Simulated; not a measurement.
# LaTe2 (P4/nmm): a series of runs

Aim: see how the results for LaTe2 move with the level of theory and the settings. Levels: PBE, LDA, PBEsol. Tasks: single point, relaxation of cell and atoms.

Everything below comes from runs of the program. Logs are shortened: lines on timing, memory, paths and dates and some standing lists are left out, and cuts for length are marked.

## Step 1: The structure

Symmetry: P4/nmm, No. 129, tetragonal system. Conventional cell: a = 4.556 Å, b = 4.556 Å, c = 9.176 Å, α = 90.00°, β = 90.00°, γ = 90.00°. La (site symmetry 4mm) is surrounded by 9 Te at 3.32 to 3.40 Å. Te (site symmetry 4mm) has 5 La at 3.32 to 3.33 Å as nearest neighbours. Around Te (site symmetry -4m2) lie 4 Te at 3.22 Å and 4 La at 3.40 Å.

## Step 2: Single point, PBE

Contents of input.yaml:

```yaml
crystal:
  lattice:
    - [4.556, 0.0, 0.0]
    - [0.0, 4.556, 0.0]
    - [0.0, 0.0, 9.176]
  atoms:
    - { symbol: La, position: [0.0, 0.5, 0.725] }
    - { symbol: La, position: [0.5, 0.0, 0.275] }
    - { symbol: Te, position: [0.0, 0.5, 0.362] }
    - { symbol: Te, position: [0.5, 0.0, 0.638] }
    - { symbol: Te, position: [0.5, 0.5, 0.0] }
    - { symbol: Te, position: [0.0, 0.0, 0.0] }
hamiltonian:
  xc: pbe
  pseudopotentials: { kind: paw }
kpoints:
  mp_grid: { grid: [6, 6, 3] }
scf:
  occupations: { method: gaussian, width: 0.011 }
output:
  forces: true
  stress: true
  eigenvalues: true
```

Potentials or basis: built-in PAW.

Launch:

```console
$ dft run input.yaml --threads 2 --pin off --max-ram 5632MiB --backend cpu --events-out ev --progress --plain --runs-dir out
```

Log:

```text
Warning: RAYON_NUM_THREADS=2 ignored (pool sized by the plan → 2); use --threads N
Engine: dft, x86_64-unknown-linux-gnu
Pseudopotentials: kind: paw
Pseudopotential: La, paw, valence charge 11, recommended cutoff 420 eV (normal), La.paw
Pseudopotential: Te, paw, valence charge 16, recommended cutoff 420 eV (normal), Te.paw
Functional definition: PBE
  parameter kappa = 0.804
  parameter beta = 0.06672455060314922
  exchange = pbe_x(kappa = kappa, mu = beta*pi^2/3)
  correlation = pbe_c(beta = beta)
Crystal: 6 atoms, lattice volume = 190.467 Å³
Basis set: ecut = 420 eV, 3711 PW (Γ), exchange–correlation on 64×64×128 points (8 copies of the dense FFT grid, shifted against one another)
Bands: 52, of which v1, the nominal top of the filled ones, is band 43 counted from 1 (42 counted from 0)
Symmetry: 16 space group operations
Space group: P4/nmm (ITA 129), of the structure as read, at distance tolerance 5.8e-5 Å
k-points: 20 of 108
Non-local potential: La, projectors of the file, l = 0: 3, l = 1: 2, l = 2: 2, l = 3: 3
Non-local potential: Te, projectors of the file, l = 0: 2, l = 1: 2, l = 2: 2, l = 3: 2
PAW form: soft (Blöchl's): semilocal exchange-correlation on the pseudo side does not see the compensation charge
PAW one-centre angular grid: La, 590 points (default); XC on 64 Gauss nodes
PAW one-centre angular grid: Te, 590 points (default); XC on 64 Gauss nodes
Initial density: superposition of atomic densities (neutral atoms: chi_scale 0, normalization atom), corrected by the library's trained network
Initial wavefunctions: pseudopotential atomic-orbital guess
Functional: x = pbe(κ = 0.804, μ = 0.2195149727645171), c = pbe(β = 0.06672455060314922)
SCF iter   1: F=—  HF=-40428.401147 eV  |F-HF|=—  |Δ(HF+E_count)|=         —  Δρ=3.69e-3  dr2=2.53e-2  ethr=1.77e-3  ⟨swp⟩=9.0  Hψ=4245  notcnv=0
preconditioner: auto → Resta (q_TF=auto, 2.390 Å⁻¹)  ε∞=4.2  [insulator: Δε(μ)=0.125 eV  Ē_g=9.756 eV  σ=0.011 eV  W_gap=0.91  n_scr=46 (ndim 8)  ℏωp=17.4 eV  f_vac=0.000  D(μ)=4.38/eV (n_scr^D=28)  ε∞_Penn≈4.2]
SCF iter   2: F=—  HF=-40428.398470 eV  |F-HF|=—  |Δ(HF+E_count)|=   2.68e-3  Δρ=2.01e-3  dr2=3.99e-3  ethr=2.94e-5  ⟨swp⟩=4.5  Hψ=2382  notcnv=0  defer=58
SCF iter   3: F=—  HF=-40428.401274 eV  |F-HF|=—  |Δ(HF+E_count)|=   2.80e-3  Δρ=7.25e-4  dr2=6.22e-4  ethr=4.64e-6  ⟨swp⟩=4.5  Hψ=2085  notcnv=0  defer=58
SCF iter   4: F=—  HF=-40428.401739 eV  |F-HF|=—  |Δ(HF+E_count)|=   4.65e-4  Δρ=1.28e-4  dr2=2.32e-5  ethr=7.23e-7  ⟨swp⟩=2.4  Hψ=1496  notcnv=0  defer=58
SCF iter   5: F=—  HF=-40428.401771 eV  |F-HF|=—  |Δ(HF+E_count)|=   3.22e-5  Δρ=3.21e-5  dr2=2.43e-6  ethr=2.69e-8  ⟨swp⟩=2.0  Hψ=1875  notcnv=0  defer=58
SCF iter   6: F=—  HF=-40428.401772 eV  |F-HF|=—  |Δ(HF+E_count)|=   4.89e-7  Δρ=9.77e-6  dr2=2.48e-7  ethr=2.83e-9  ⟨swp⟩=2.0  Hψ=1401  notcnv=0  defer=58
SCF iter   7: F=-40428.401772 eV  HF=-40428.401772 eV  |F-HF|=1.07e-8  |Δ(HF+E_count)|=   8.13e-8  Δρ=2.93e-6  dr2=1.49e-8  ethr=1.16e-10  ⟨swp⟩=12.2  Hψ=4749  notcnv=0
SCF 1 converged in 7 iterations: F = -40428.401772 eV  dr2 = 1.49e-8
SCF converged after 7 iterations
Free energy (F): -40428.401772 eV
Harris-Foulkes:  -40428.401772 eV  (|F-HF|=1.07e-8)
Internal energy: -40428.401507 eV  (E = F + TS)
E sigma→0 (E₀):  -40428.401639 eV
Entropy (-TS):   -0.000265 eV (-0.044 meV/atom)
Fermi energy:    11.025698 eV
--- Per-component energies (eV) ---
  E_band       = -1005.849668
  E_kinetic    = 1105.621265
  E_local      = -5576.203784  (includes V_loc(G=0)·N_el)
  E_nonlocal   = -1046.188461
  E_hartree    = 3438.105059
  E_xc         = -777.080679
  E_vxc        = -713.547057  (∫ρ·V_xc dr)
  E_paw        = -29485.571545  (= ΣΔE_a)
  E_vpaw       = -1651.743539  (= ΣTr[D̂ρ^β])
  E_aug_tail   = -0.000701  (compensation charges beyond the density's cutoff)
  E_ewald      = -8087.082661
  E_smearing   = -0.000265  (= −TS)
  E_closure    = -0.000000  (closes the sum)
  Σ components = -40428.401772   (vs F -40428.401772, Δ=0.00e0)
--- Forces (eV/Å), atoms counted from 1 ---
  atom   1  La     0.00000000     0.00000000     0.07507552
  atom   2  La     0.00000000     0.00000000    -0.07507552
  atom   3  Te     0.00000000     0.00000000     0.14308247
  atom   4  Te     0.00000000     0.00000000    -0.14308247
  atom   5  Te     0.00000000     0.00000000     0.00000000
  atom   6  Te     0.00000000     0.00000000     0.00000000
  max |Σ_I F_I| component: 0.00e0 eV/Å
--- Stress (GPa, compression-positive) ---
        0.942715       0.000000       0.000000
        0.000000       0.942715       0.000000
        0.000000       0.000000       0.812214
  P = ⅓ Tr σ = 0.8992 GPa (8.992 kbar)
--- Band table (eV; the first three rows and the last of 20) ---
  k-point 0: bands = ["-26.2204", "-26.1982", "-26.1677", "-26.1354", "-26.0980", "-26.0980", "-26.0838", "-26.0838", "-26.0713", "-26.0408", "-25.3631", "-25.3616", "-25.3510", "-25.3502", "-25.3283", "-25.3283", "-25.3268", "-25.3265", "-25.3265", "-25.3248", "-22.1343", "-22.1298", "-6.0425", "-5.8608", "-5.8258", "-5.8258", "-5.8082", "-5.8082", "-1.8421", "0.0579", "0.3456", "1.5273", "6.6398", "6.7219", "6.7219", "7.7287", "8.7554", "8.8130", "8.8130", "9.8210", "9.8210", "10.6593", "10.8392", "11.7319", "11.7319", "12.0928", "12.2568", "12.4863", "12.5061", "12.5061", "12.5133", "12.5929"]
  k-point 1: bands = ["-26.2204", "-26.1982", "-26.1677", "-26.1354", "-26.0980", "-26.0980", "-26.0838", "-26.0838", "-26.0713", "-26.0408", "-25.3631", "-25.3616", "-25.3510", "-25.3502", "-25.3283", "-25.3283", "-25.3268", "-25.3265", "-25.3265", "-25.3248", "-22.1338", "-22.1303", "-6.0007", "-5.9084", "-5.8223", "-5.8223", "-5.8117", "-5.8117", "-1.7813", "-0.1080", "0.4309", "1.5274", "6.6307", "6.7232", "6.7232", "8.1854", "8.7161", "8.7823", "8.7823", "9.7861", "9.8742", "9.8742", "11.1265", "11.7847", "11.7847", "11.9697", "12.3133", "12.4372", "12.4372", "12.5135", "12.6007", "12.6055"]
  k-point 2: bands = ["-26.2148", "-26.1960", "-26.1696", "-26.1412", "-26.0971", "-26.0970", "-26.0849", "-26.0848", "-26.0692", "-26.0428", "-25.3630", "-25.3618", "-25.3508", "-25.3502", "-25.3283", "-25.3282", "-25.3267", "-25.3266", "-25.3265", "-25.3248", "-22.1323", "-22.1284", "-6.0184", "-5.8873", "-5.8705", "-5.8570", "-5.8175", "-5.8022", "-1.6711", "0.1532", "0.4367", "1.1686", "6.5299", "6.9184", "7.0471", "7.8327", "8.4586", "8.5909", "8.6728", "9.3648", "9.4438", "10.5576", "11.1341", "11.2768", "11.3745", "12.1622", "12.1730", "12.5124", "12.5207", "12.5306", "12.5530", "12.6245"]
  k-point 19: bands = ["-26.1830", "-26.1830", "-26.1818", "-26.1818", "-26.0998", "-26.0998", "-26.0826", "-26.0826", "-26.0511", "-26.0511", "-25.3640", "-25.3640", "-25.3495", "-25.3495", "-25.3287", "-25.3287", "-25.3264", "-25.3264", "-25.3250", "-25.3250", "-22.1166", "-22.1166", "-5.9778", "-5.9778", "-5.9553", "-5.9553", "-5.8642", "-5.8642", "-0.1695", "-0.1695", "0.3217", "0.3217", "5.3271", "5.3271", "7.5857", "7.5857", "7.9968", "7.9968", "8.8969", "8.8969", "9.2442", "9.2442", "12.4064", "12.4064", "12.4844", "12.4844", "12.5035", "12.5035", "12.5484", "12.5484", "12.5707", "12.5707"]
```

It took 1.9 s on 2 threads of AMD EPYC 9R05 (Zen 5), shared host; peak memory 0.61 GiB.

What came out:

```yaml
Free_energy: -40428.4018 eV
Pressure: 0.9 GPa
Largest_force: 0.143 eV/Å
Band_gap_on_the_k_mesh: none (metal or under the smearing width)
```

Forces in eV/Å, atoms in the order of the input:
```
La   0.000  0.000  0.075
La   0.000  0.000 -0.075
Te   0.000  0.000  0.143
Te   0.000  0.000 -0.143
Te   0.000  0.000  0.000
Te   0.000  0.000  0.000
```

## Step 3: Relaxation of cell and atoms, PBE

Changes to input.yaml since step 2:

```diff
@@ -18,3 +18,3 @@
 scf:
-  occupations: { method: gaussian, width: 0.011 }
+  occupations: { method: fermi_dirac, width: 0.05 }
 output:
@@ -22,2 +22,5 @@
   stress: true
-  eigenvalues: true
+relax:
+  f_tol: 0.01
+  max_steps: 40
+  cell: { stress_tol: 0.05 }
```

Potentials or basis: built-in PAW.

Launch:

```console
$ dft run input.yaml --threads 2 --pin off --max-ram 5632MiB --backend cpu --events-out ev --progress --plain --runs-dir out
```

Run time: 6.9 s. Hardware: 2 threads of AMD EPYC 9R05 (Zen 5), shared host; peak memory 0.64 GiB.

The run converged. Its results:

```yaml
Free_energy: -40428.4228 eV
Relaxed_volume: 32.27 Å³/atom
Relaxed_cell: a = 4.572 Å, b = 4.572 Å, c = 9.262 Å, α = 90.00°, β = 90.00°, γ = 90.00°
Space_group_after_relaxing_to_0.05_Å: P4/nmm (No. 129)
Energy_gained_by_relaxing: 2.5 meV/atom
Ionic_steps: 4
Pressure_after_relaxing: 0.0 GPa
Largest_force_after_relaxing: 0.006 eV/Å
```

Forces in eV/Å, atoms in the order of the input:
```
La   0.000  0.000  0.002
La   0.000  0.000 -0.002
Te   0.000  0.000 -0.006
Te   0.000  0.000  0.006
Te   0.000  0.000  0.000
Te   0.000  0.000  0.000
```

Step by step:
| step | energy change (eV) | largest force (eV/Å) | volume (Å³) |
| --- | --- | --- | --- |
| 1 | 0.0000 | 0.1442 | 190.47 |
| 2 | -0.0118 | 0.0614 | 194.95 |
| 3 | -0.0145 | 0.0063 | 193.63 |
| 4 | -0.0148 | 0.0063 | 193.63 |

Final structure:
```
La Te
1.0
     4.57226    0.00000    0.00000
     0.00000    4.57226    0.00000
     0.00000    0.00000    9.26220
La Te
2 4
Direct
  0.00000 0.50000 0.72644
  0.50000 0.00000 0.27356
  0.00000 0.50000 0.36628
  0.50000 0.00000 0.63372
  0.50000 0.50000 0.00000
  0.00000 0.00000 0.00000
```

Caveat: the plane-wave basis is chosen anew once the cell has moved, so the energies of steps on either side of that aren't comparable. PBE usually gives volumes a little too large and moduli too small.

## Step 4: Relaxation of cell and atoms, LDA

Changes to input.yaml since step 3:

```diff
@@ -13,3 +13,3 @@
 hamiltonian:
-  xc: pbe
+  xc: lda
   pseudopotentials: { kind: paw }
```

Potentials or basis: built-in PAW.

Launch:

```console
$ dft run input.yaml --threads 2 --pin off --max-ram 5632MiB --backend cpu --events-out ev --progress --plain --runs-dir out
```

Log:

```text
Warning: RAYON_NUM_THREADS=2 ignored (pool sized by the plan → 2); use --threads N
Engine: dft, x86_64-unknown-linux-gnu
Pseudopotentials: kind: paw
Pseudopotential: La, paw, valence charge 11, recommended cutoff 420 eV (normal), La.paw
Pseudopotential: Te, paw, valence charge 16, recommended cutoff 420 eV (normal), Te.paw
Functional definition: SPW92
  exchange = slater_x
  correlation = pw_c
Crystal: 6 atoms, lattice volume = 190.467 Å³
Basis set: ecut = 420 eV, 3711 PW (Γ)
Bands: 52, of which v1, the nominal top of the filled ones, is band 43 counted from 1 (42 counted from 0)
Symmetry: 16 space group operations
Space group: P4/nmm (ITA 129), of the structure as read, at distance tolerance 5.8e-5 Å
k-points: 20 of 108
Non-local potential: La, projectors of the file, l = 0: 3, l = 1: 2, l = 2: 2, l = 3: 3
Non-local potential: Te, projectors of the file, l = 0: 2, l = 1: 2, l = 2: 2, l = 3: 2
PAW form: soft (Blöchl's): semilocal exchange-correlation on the pseudo side does not see the compensation charge
PAW frozen core: La, regenerated for the run's functional, and the local potential with it (the file was generated under x = pbe(κ = 0.804, μ = 0.2195149727645171), c = pbe(β = 0.06672455060314922))
PAW frozen core: Te, regenerated for the run's functional, and the local potential with it (the file was generated under x = pbe(κ = 0.804, μ = 0.2195149727645171), c = pbe(β = 0.06672455060314922))
[... 95 lines left out ...]
  atom   2  La     0.00000000     0.00000000    -0.00001242
  atom   3  Te     0.00000000     0.00000000    -0.00312755
  atom   4  Te     0.00000000     0.00000000     0.00312755
  atom   5  Te     0.00000000     0.00000000     0.00000000
  atom   6  Te     0.00000000     0.00000000    -0.00000000
  max |Σ_I F_I| component: 4.34e-19 eV/Å
--- Stress (GPa, compression-positive) ---
       -0.018943       0.000000       0.000000
        0.000000      -0.018943       0.000000
        0.000000       0.000000      -0.032697
  P = ⅓ Tr σ = -0.0235 GPa (-0.235 kbar)
--- Relaxed structure (4 steps of the walk, 4 accepted, 1 SCFs on fresh bases) ---
  F+E_penalty+E_count = -39469.67135300 eV   max|allowed force component| = 3.128e-3 eV/Å   (the final SCF, on the basis selected at the relaxed cell)
  cell:  # Å, volume = 179.9688 Å³
    - [4.46446543619691, -1.6013019095398143e-33, 0.0]
    - [-1.6013019095398143e-33, 4.46446543619691, 0.0]
    - [0.0, 0.0, 9.029388690800857]
  atoms:
    - { symbol: La, position: [-1.5343004988783596e-36, 0.5, 0.7263254720331207] }
    - { symbol: La, position: [0.5, 3.440135647707984e-38, 0.27367452796687936] }
    - { symbol: Te, position: [-1.7056192541342985e-35, 0.5, 0.36487387643861496] }
    - { symbol: Te, position: [0.5, 3.440135647707984e-38, 0.6351261235613852] }
    - { symbol: Te, position: [0.5, 0.5, -9.846358003537418e-22] }
    - { symbol: Te, position: [6.639461800079061e-36, 1.1696461202211815e-37, -9.846358003536998e-22] }
```

Run time: 8.4 s. Hardware: 2 threads of AMD EPYC 9R05 (Zen 5), shared host; peak memory 0.62 GiB.

Results:

- Free energy: -39469.6714 eV
- Relaxed volume: 29.99 Å³/atom
- Relaxed cell: a = 4.464 Å, b = 4.464 Å, c = 9.029 Å, α = 90.00°, β = 90.00°, γ = 90.00°
- Space group after relaxing (to 0.05 Å): P4/nmm (No. 129)
- Energy gained by relaxing: 19.4 meV/atom
- Ionic steps: 5
- Pressure after relaxing: 0.0 GPa
- Largest force after relaxing: 0.003 eV/Å

Forces on the atoms (eV/Å):
```
La   0.000  0.000  0.000
La   0.000  0.000  0.000
Te   0.000  0.000 -0.003
Te   0.000  0.000  0.003
Te   0.000  0.000  0.000
Te   0.000  0.000  0.000
```

Step by step:
```
step  energy change (eV)  largest force (eV/Å)  volume (Å³)
   1              0.0000                0.1193       190.47
   2             -0.0643                0.1434       173.51
   3             -0.1175                0.0016       180.59
   4             -0.1181                0.0031       179.97
   5             -0.1164                0.0031       179.97
```

Final structure:
```yaml
crystal:
  lattice:
    - [4.46447, 0.00000, 0.00000]
    - [0.00000, 4.46447, 0.00000]
    - [0.00000, 0.00000, 9.02939]
  atoms:
    - { symbol: La, position: [0.00000, 0.50000, 0.72633] }
    - { symbol: La, position: [0.50000, 0.00000, 0.27367] }
    - { symbol: Te, position: [0.00000, 0.50000, 0.36487] }
    - { symbol: Te, position: [0.50000, 0.00000, 0.63513] }
    - { symbol: Te, position: [0.50000, 0.50000, 0.00000] }
    - { symbol: Te, position: [0.00000, 0.00000, 0.00000] }
```

Caveat: the plane-wave basis is chosen anew once the cell has moved, so the energies of steps on either side of that aren't comparable; the PAW data sets come from PBE, with cores solved anew for the run's functional, which leaves a small shift of forces and pressure.

## Step 5: Relaxation of cell and atoms, PBEsol

Changes to input.yaml since step 4:

```diff
@@ -13,3 +13,3 @@
 hamiltonian:
-  xc: lda
+  xc: pbesol
   pseudopotentials: { kind: paw }
@@ -22,2 +22,6 @@
   stress: true
+  write_density: true
+  write_potential: true
+  elf: true
+  volumetric_format: npy
 relax:
```

Launch:

```console
$ dft run input.yaml --threads 2 --pin off --max-ram 5632MiB --backend cpu --events-out ev --progress --plain --runs-dir out
```

Run time: 10 s. Hardware: 2 threads of AMD EPYC 9R05 (Zen 5), shared host; peak memory 0.66 GiB.

It converged, with:

```yaml
Free_energy: -39937.1104 eV
Relaxed_volume: 30.68 Å³/atom
Relaxed_cell: a = 4.497 Å, b = 4.497 Å, c = 9.101 Å, α = 90.00°, β = 90.00°, γ = 90.00°
Space_group_after_relaxing_to_0.05_Å: P4/nmm (No. 129)
Energy_gained_by_relaxing: 7.4 meV/atom
Ionic_steps: 5
Pressure_after_relaxing: 0.0 GPa
Band_gap_on_the_k_mesh: none (metal or under the smearing width)
```

The path:
| step | energy change (eV) | largest force (eV/Å) | volume (Å³) |
| --- | --- | --- | --- |
| 1 | 0.0000 | 0.1164 | 190.47 |
| 2 | -0.0268 | 0.0949 | 180.17 |
| 3 | -0.0451 | 0.0039 | 184.29 |
| 4 | -0.0452 | 0.0009 | 184.07 |
| 5 | -0.0444 | 0.0009 | 184.07 |

Final structure:
```xyz
6
Lattice="4.4972 0.0000 0.0000 0.0000 4.4972 0.0000 0.0000 0.0000 9.1011" Properties=species:S:1:pos:R:3 pbc="T T T"
La    0.0000    2.2486    6.6116
La    2.2486    0.0000    2.4895
Te    0.0000    2.2486    3.3223
Te    2.2486    0.0000    5.7788
Te    2.2486    2.2486    0.0000
Te    0.0000    0.0000    0.0000
```

Levels at points of the mesh, in eV from the Fermi level:
```tsv
k point	band 40	band 41	band 42	band 43	band 44	band 45	band 46	band 47
(0.00, 0.00, 0.00)	-1.19	-1.19	-0.39	-0.32	0.69	0.69	0.89	1.24
(0.00, -0.50, 0.00)	-2.37	-2.30	-2.30	-1.82	-1.82	1.41	1.41	1.56
(-0.50, -0.50, 0.00)	-2.62	-1.75	-1.75	1.36	1.36	1.53	1.53	1.61
```

Caveat: the plane-wave basis is chosen anew once the cell has moved, so the energies of steps on either side of that aren't comparable; the PAW data sets come from PBE, with cores solved anew for the run's functional, which leaves a small shift of forces and pressure. Spin-orbit coupling is left out, which matters for the levels of La, Te.

## Step 6: Overview

```csv
task,level,cell,smearing,gap on the mesh (eV),pressure (GPa),relaxed volume (Å³/atom),largest force (eV/Å)
single point,PBE,as given,gaussian 0.011 eV,none,0.9,-,0.14
relaxation of cell and atoms,PBE,relaxed,fermi-dirac 0.05 eV,-,0.0,32.27,0.01
relaxation of cell and atoms,LDA,relaxed,fermi-dirac 0.05 eV,-,0.0,29.99,-
relaxation of cell and atoms,PBEsol,relaxed,fermi-dirac 0.05 eV,none,0.0,30.68,-
```

Alike in all rows: potentials or basis built-in PAW; no spin polarisation; k mesh 6 × 6 × 3; cutoff (eV) 420.

Caveats: the plane-wave basis is chosen anew once the cell has moved, so the energies of steps on either side of that aren't comparable (some runs); the PAW data sets come from PBE, with cores solved anew for the run's functional, which leaves a small shift of forces and pressure (some runs).

Absolute energies hang on the potentials; compare differences alone.
